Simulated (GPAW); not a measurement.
# V (Im-3m) in GPAW: settings compared, part 2 of 2

GPAW 26.7.0. The steps go on from the part before.

### 5 Equation of state, LDA, collinear spin, ferromagnetic start

Contents of run.py:

```python
from ase.eos import EquationOfState
from ase.io import Trajectory, read
from ase.units import GPa
from gpaw import GPAW, PW

atoms = read('POSCAR')
atoms.set_initial_magnetic_moments([2.0])

traj = Trajectory('eos.traj', 'w')
volumes, energies = [], []
for x in [0.94, 0.96, 0.98, 1.0, 1.02, 1.04, 1.06]:
    a = atoms.copy()
    a.set_cell(atoms.cell * x**(1 / 3), scale_atoms=True)
    calc = GPAW(mode=PW(600),
                xc='LDA',
                kpts={'size': (10, 10, 10), 'gamma': True},
                occupations={'name': 'fermi-dirac', 'width': 0.05},
                nbands=15,
                convergence={'density': 1e-05, 'energy': 1e-05},
                maxiter=150,
                txt=f'eos-{x:.2f}.txt')
    a.calc = calc
    energies.append(a.get_potential_energy(force_consistent=True))
    volumes.append(a.get_volume())
    p = -a.get_stress()[:3].mean() / GPa
    calc.write(f'eos-{x:.2f}.gpw')
    traj.write(a)
    print(f'{x:.2f} {volumes[-1]:10.4f} A^3 {energies[-1]:14.6f} eV {p:9.3f} GPa', flush=True)

v0, e0, B = EquationOfState(volumes, energies, eos='birchmurnaghan').fit()
print(f'V0 = {v0:.4f} A^3, E0 = {e0:.6f} eV, B0 = {B / GPa:.2f} GPa')
```

Contents of POSCAR:

```
V
1.0
   -1.5143500000      1.5143500000      1.5143500000
    1.5143500000     -1.5143500000      1.5143500000
    1.5143500000      1.5143500000     -1.5143500000
V
1
Direct
    0.0000000000      0.0000000000      0.0000000000
```

Potentials or basis: the program's PAW data sets (release 1.2.1) made for this functional, pw.

Command:

```console
> OMP_NUM_THREADS=1 python run.py
```

The log of the run:

```text
__  _  _
 | _ |_)|_||  |
 |__||  | ||/\| - 26.7.0

Input parameters:
  mode=PW(ecut=600.0),
  convergence={'density': 1e-05, 'energy': 1e-05},
  kpts=MonkhorstPack(size=(10, 10, 10), gamma=True),
  maxiter=150,
  nbands=15,
  occupations=Occupations(name='fermi-dirac', width=0.05),
  xc=XC(name='LDA')

Diagonalizing LCAO Hamiltonian
Converting LCAO to pw mode

       V

Atoms  # Å, Bohr magnetons
|   | symbol |        x |        y |        z |    initial magnetic moments |
|---|--------|----------|----------|----------|-----------------------------|
| 0 |      V | 0.000000 | 0.000000 | 0.000000 | ( 0.0000,  0.0000,  2.0000) |

Unit cell  # Å
| periodic |         x |         y |         z |  lengths |     angles |
[... 195 lines left out ...]

dipole moment: (-3.615443, -3.615443, -3.615443)  # |e|*Ang

Total magnetic moment: (0.000000, 0.000000, 0.000201)

Local magnetic moments
|        x |        y |        z |
|----------|----------|----------|
| 0.000000 | 0.000000 | 0.000153 |  # V    0

Fermi level: 9.541
Eigenvalues  # (at kpt = [0.000, 0.000, 0.000])
| band index |      eig [eV] | occ [0-1] |      eig [eV] | occ [0-1] |
|------------|---------------|-----------|---------------|-----------|
|          0 |       -53.568 |     1.000 |       -53.568 |     1.000 |
|          1 |       -27.145 |     1.000 |       -27.145 |     1.000 |
|          2 |       -27.145 |     1.000 |       -27.145 |     1.000 |
|          3 |       -27.145 |     1.000 |       -27.145 |     1.000 |
|          4 |         2.973 |     1.000 |         2.974 |     1.000 |
|          5 |         9.915 |     0.001 |         9.915 |     0.001 |
|          6 |         9.915 |     0.001 |         9.915 |     0.001 |
|          7 |         9.915 |     0.001 |         9.915 |     0.001 |
|          8 |        11.971 |     0.000 |        11.971 |     0.000 |
|          9 |        11.971 |     0.000 |        11.971 |     0.000 |
|         10 |        30.613 |     0.000 |        30.613 |     0.000 |
|         11 |        30.613 |     0.000 |        30.613 |     0.000 |
|         12 |        30.613 |     0.000 |        30.613 |     0.000 |
|        ... |               |           |               |           |
|         14 |        37.450 |     0.000 |        37.450 |     0.000 |

No gap
No difference between direct/indirect transitions

Stress tensor  # eV/Ang^3
|        x |         y |         z |
|----------|-----------|-----------|
| 0.038319 |  0.000000 |  0.000000 |
| 0.000000 |  0.038319 | -0.000000 |
| 0.000000 | -0.000000 |  0.038319 |

# Writing to eos-0.94.gpw (mode='')
```

stdout:

```text
0.94    13.0577 A^3      -9.542494 eV    -6.139 GPa
0.96    13.3355 A^3      -9.528594 eV    -9.895 GPa
0.98    13.6133 A^3      -9.508496 eV   -13.293 GPa
1.00    13.8912 A^3      -9.482798 eV   -16.358 GPa
1.02    14.1690 A^3      -9.452051 eV   -19.116 GPa
1.04    14.4468 A^3      -9.416770 eV   -21.591 GPa
1.06    14.7246 A^3      -9.377423 eV   -23.808 GPa
<dir> UserWarning: The minimum volume of your fit is not in your volumes.  You may not have a minimum in your dataset!
  warnings.warn(
V0 = 12.6636 A^3, E0 = -9.550168 eV, B0 = 210.71 GPa
```

Hardware: 1 thread of Arm Neoverse V1, shared host.

Results:

| Quantity | Value |
| --- | --- |
| Equilibrium volume | 12.66 Å³/atom (rough: see the caveat) |
| Bulk modulus | 211 GPa (rough) |

Energy against volume, from the lowest point:
```csv
volume (Å³/atom),energy (meV/atom)
13.058,0.00
13.336,13.90
13.613,34.00
13.891,59.70
14.169,90.44
14.447,125.72
14.725,165.07
```

Caveat: the minimum lies near or beyond the end of the volumes run.

### 6 Band structure, r2SCAN+U, collinear spin, ferromagnetic start

Contents of run.py:

```python
import spglib
from ase import Atoms
from ase.dft.bandgap import bandgap
from ase.io import read, write
from ase.units import GPa
from gpaw import GPAW, PW

atoms = read('V.cif')
cell, positions, numbers = spglib.find_primitive(
    (atoms.cell[:], atoms.get_scaled_positions(), atoms.numbers), symprec=1e-4)
atoms = Atoms(numbers, cell=cell, scaled_positions=positions, pbc=True)
atoms.set_initial_magnetic_moments([2.0])

calc = GPAW(mode=PW(600),
            xc='MGGA_X_R2SCAN+MGGA_C_R2SCAN',
            kpts={'size': (10, 10, 10), 'gamma': True},
            occupations={'name': 'fermi-dirac', 'width': 0.05},
            setups={'V': ':d,1.0'},
            nbands=15,
            convergence={'density': 1e-05, 'energy': 1e-05},
            maxiter=150,
            txt='gpaw.txt')
atoms.calc = calc
energy = atoms.get_potential_energy()
forces = atoms.get_forces()
stress = atoms.get_stress()
calc.write('gs.gpw')
write('result.traj', atoms)
print(f'Energy: {energy:.6f} eV')
print('Forces (eV/A):')
print(forces.round(4))
print('Stress (GPa):', (stress / GPa).round(3))
print('Moments:', calc.get_magnetic_moments().round(3))
print('Fermi level:', round(calc.get_fermi_level(), 4), 'eV')
print(f'Gap: {bandgap(calc)[0]:.4f} eV, direct: {bandgap(calc, direct=True)[0]:.4f} eV')

path = atoms.cell.bandpath('GHNGPH,PN', npoints=100, eps=1e-4)
bs_calc = calc.fixed_density(kpts=path, symmetry='off', nbands=23,
                             convergence={'bands': 'CBM+6.0', 'eigenstates': 1e-6}, txt='bands.txt')
bs = bs_calc.band_structure()
bs.write('bs.json')
print(f'Gap on the path: {bandgap(bs_calc)[0]:.4f} eV')
```

Contents of V.cif:

```cif
data_V
_cell_length_a 3.02870000
_cell_length_b 3.02870000
_cell_length_c 3.02870000
_cell_angle_alpha 90.00000000
_cell_angle_beta 90.00000000
_cell_angle_gamma 90.00000000
_space_group_name_H-M_alt 'Im-3m'
_space_group_name_Hall '-I 4 2 3'
_space_group_IT_number 229
loop_
_space_group_symop_operation_xyz
'x,y,z'
'-x,-y,-z'
'-y,x,z'
'y,-x,-z'
'-x,-y,z'
'x,y,-z'
'y,-x,z'
'-y,x,-z'
'x,-y,-z'
'-x,y,z'
'-y,-x,-z'
'y,x,z'
'-x,y,-z'
'x,-y,z'
'y,x,-z'
'-y,-x,z'
'z,x,y'
'-z,-x,-y'
'z,-y,x'
'-z,y,-x'
'z,-x,-y'
'-z,x,y'
'z,y,-x'
'-z,-y,x'
'-z,x,-y'
'z,-x,y'
'-z,-y,-x'
'z,y,x'
'-z,-x,y'
'z,x,-y'
'-z,y,x'
'z,-y,-x'
'y,z,x'
'-y,-z,-x'
'x,z,-y'
'-x,-z,y'
'-y,z,-x'
'y,-z,x'
'-x,z,y'
'x,-z,-y'
'-y,-z,x'
'y,z,-x'
'-x,-z,-y'
'x,z,y'
'y,-z,-x'
'-y,z,x'
'x,-z,y'
'-x,z,-y'
'x+1/2,y+1/2,z+1/2'
'-x+1/2,-y+1/2,-z+1/2'
'-y+1/2,x+1/2,z+1/2'
'y+1/2,-x+1/2,-z+1/2'
'-x+1/2,-y+1/2,z+1/2'
'x+1/2,y+1/2,-z+1/2'
'y+1/2,-x+1/2,z+1/2'
'-y+1/2,x+1/2,-z+1/2'
'x+1/2,-y+1/2,-z+1/2'
'-x+1/2,y+1/2,z+1/2'
'-y+1/2,-x+1/2,-z+1/2'
'y+1/2,x+1/2,z+1/2'
'-x+1/2,y+1/2,-z+1/2'
'x+1/2,-y+1/2,z+1/2'
'y+1/2,x+1/2,-z+1/2'
'-y+1/2,-x+1/2,z+1/2'
'z+1/2,x+1/2,y+1/2'
'-z+1/2,-x+1/2,-y+1/2'
'z+1/2,-y+1/2,x+1/2'
'-z+1/2,y+1/2,-x+1/2'
'z+1/2,-x+1/2,-y+1/2'
'-z+1/2,x+1/2,y+1/2'
'z+1/2,y+1/2,-x+1/2'
'-z+1/2,-y+1/2,x+1/2'
'-z+1/2,x+1/2,-y+1/2'
'z+1/2,-x+1/2,y+1/2'
'-z+1/2,-y+1/2,-x+1/2'
'z+1/2,y+1/2,x+1/2'
'-z+1/2,-x+1/2,y+1/2'
'z+1/2,x+1/2,-y+1/2'
'-z+1/2,y+1/2,x+1/2'
'z+1/2,-y+1/2,-x+1/2'
'y+1/2,z+1/2,x+1/2'
'-y+1/2,-z+1/2,-x+1/2'
'x+1/2,z+1/2,-y+1/2'
'-x+1/2,-z+1/2,y+1/2'
'-y+1/2,z+1/2,-x+1/2'
'y+1/2,-z+1/2,x+1/2'
'-x+1/2,z+1/2,y+1/2'
'x+1/2,-z+1/2,-y+1/2'
'-y+1/2,-z+1/2,x+1/2'
'y+1/2,z+1/2,-x+1/2'
'-x+1/2,-z+1/2,-y+1/2'
'x+1/2,z+1/2,y+1/2'
'y+1/2,-z+1/2,-x+1/2'
'-y+1/2,z+1/2,x+1/2'
'x+1/2,-z+1/2,y+1/2'
'-x+1/2,z+1/2,-y+1/2'
loop_
_atom_site_label
_atom_site_type_symbol
_atom_site_symmetry_multiplicity
_atom_site_Wyckoff_symbol
_atom_site_fract_x
_atom_site_fract_y
_atom_site_fract_z
_atom_site_occupancy
V1 V 2 a 0.0000000000 0.0000000000 0.0000000000 1
```

Potentials or basis: GPAW PAW data sets (gpaw-data 1.2.1), pw.

Command:

```console
> OMP_NUM_THREADS=1 python run.py
```

The run converged. Its results:

```
Free energy             : -12.0649 eV
Pressure                : 0.2 GPa
Band gap along the path : none (metal or under the smearing width)
Net moment              : 0.71 μB per cell
Site moments            : V +0.62 μB
```

Levels at the corners of the path, in eV from the Fermi level:
Spin up:
```tsv
point	band 5	band 6	band 7	band 8	band 9	band 10
Γ	-7.34	-0.41	-0.41	-0.41	2.58	2.58
H	-2.96	-2.96	2.90	2.90	2.90	9.70
N	-3.69	-1.92	1.04	2.26	2.89	3.29
Γ	-7.34	-0.41	-0.41	-0.41	2.58	2.58
P	-1.88	-1.88	-1.88	2.96	2.96	10.00
H	-2.96	-2.96	2.90	2.90	2.90	9.70
P	-1.88	-1.88	-1.88	2.96	2.96	10.00
N	-3.69	-1.92	1.04	2.26	2.89	3.29
```
Spin down:
| point | band 4 | band 5 | band 6 | band 7 | band 8 | band 9 |
| --- | --- | --- | --- | --- | --- | --- |
| Γ | -38.45 | -7.05 | 1.11 | 1.11 | 1.11 | 2.65 |
| H | -39.02 | -2.96 | -2.96 | 4.38 | 4.38 | 4.38 |
| N | -38.46 | -3.00 | -0.51 | 1.28 | 2.83 | 3.07 |
| Γ | -38.45 | -7.05 | 1.11 | 1.11 | 1.11 | 2.65 |
| P | -38.87 | -0.82 | -0.82 | -0.82 | 3.13 | 3.13 |
| H | -39.02 | -2.96 | -2.96 | 4.38 | 4.38 | 4.38 |
| P | -38.87 | -0.82 | -0.82 | -0.82 | 3.13 | 3.13 |
| N | -38.46 | -3.00 | -0.51 | 1.28 | 2.83 | 3.07 |

Caveat: the PAW data sets were made with another functional, which shifts forces and pressure a little; the U is typed as a test and isn't derived for this compound.
